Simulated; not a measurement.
# SnSe: from pressures at one cell to lattice constants

```xyz
2
Lattice="0.0000 3.0100 3.0100 3.0100 0.0000 3.0100 3.0100 3.0100 0.0000" Properties=species:S:1:pos:R:3 pbc="T T T"
Sn    0.0000    0.0000    0.0000
Se    3.0100    3.0100    3.0100
```

The cell is COD entry 9008725, as deposited and not checked against the literature; nothing was relaxed.

Spin–orbit coupling is left out, though it moves levels of the heavy atoms by tenths of an eV or more.

All-electron LAPW, scalar-relativistic.

Numerical set-up: a Γ-centred 9×9×9 k mesh, Fermi–Dirac smearing of 0.02 eV, basis error target 0.25 meV/atom, no spin polarisation.

With PBE, a Birch–Murnaghan fit over five volumes gives V0 = 27.83 Å³/atom, B0 = 48.5 GPa and B0′ = 4.31. At the listed cell (27.27 Å³/atom) the functionals give these pressures:

```csv
functional,P (GPa)
PBE,1.03
LDA,-3.25
PBEsol,-1.83
r²SCAN,-0.03
```

(1) Taking the stiffness at this cell, B = B0 + B0′P = 52.9 GPa, to hold for all functionals, estimate each one's zero-pressure volume for this shape.

(2) A second PBEsol run at V/V(cell) = 1.04 gives -3.55 GPa. Use both PBEsol points to improve its estimate.

Results:

(1) Murnaghan's form from the cell, V0 = V (1 − B0′P/B)^(−1/B0′), gives LDA 25.83, PBEsol 26.41, r²SCAN 27.26 Å³/atom, against 27.83 for PBE; in length, LDA -2.5 %, PBEsol -1.7 %, r²SCAN -0.7 % from PBE. Each functional's own stiffness differs, by 20 to 30 % at times, and the shifts of volume are uncertain by as much.

(2) The mean modulus over that step is −ΔP/Δln V = 44 GPa. A Murnaghan curve with the same B0′ through both points has B0 = 55 GPa and V0 = 26.32 Å³/atom, which replaces the first estimate of 26.41.

Timing: 13 timed runs behind this (inputs of 2 atoms) took 9.6 to 32 s of wall time each (median 17 s), on one thread of Arm Neoverse V1 or Intel Xeon Platinum 8488C (Sapphire Rapids), where recorded. Some hosts were shared, so the times are rough. The program was a development build.
